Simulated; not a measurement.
Crystal: HfPd.

```xyz
2
Lattice="3.3056 0.0000 0.0000 0.0000 3.3056 0.0000 0.0000 0.0000 3.3056" Properties=species:S:1:pos:R:3 pbc="T T T"
Hf    0.0000    0.0000    0.0000
Pd    1.6528    1.6528    1.6528
```

The cell comes from a database or a generator and needn't be the stable form of this composition.

```yaml
Program: an electronic-structure code
Task: relaxation of cell and atoms
Functional: PBE
Potentials_or_basis: all-electron LAPW, scalar-relativistic
Basis_error_allowed: 0.001 eV/atom
k_mesh: 8 × 8 × 8
Occupations: fermi-dirac, width 0.05 eV
Spin: no spin polarisation
```

At the start: volume 18.06 Å³/atom.

Q: Where does the relaxation end?

A: Over 4 steps the energy falls by 5.2 meV/atom and the volume is 18.50 Å³/atom (+2.5 %); space group Pm-3m (No. 221, to 0.05 Å).

The path:
```
step  energy change (eV)  largest force (eV/Å)  volume (Å³)
   1              0.0000                0.0000        36.12
   2             -0.0103                0.0000        37.09
   3             -0.0105                0.0000        37.01
   4             -0.0105                0.0000        37.01
```

Final structure:
```
Hf Pd
1.0
     3.33240    0.00000    0.00000
     0.00000    3.33240    0.00000
     0.00000    0.00000    3.33240
Hf Pd
1 1
Direct
  0.00000 0.00000 0.00000
  0.50000 0.50000 0.50000
```

The PBE cell relaxation behind this (2 atoms in its input) took 54 s (wall time) on one thread of Intel Xeon Platinum 8488C (Sapphire Rapids), with a peak memory of 0.39 GiB. Launch command: `dft run input.yaml --threads 1 --pin off --max-ram 3072MiB --backend cpu --events-out ev --progress --plain --runs-dir out`. The host was shared, so the time is rough. The program was a development build.
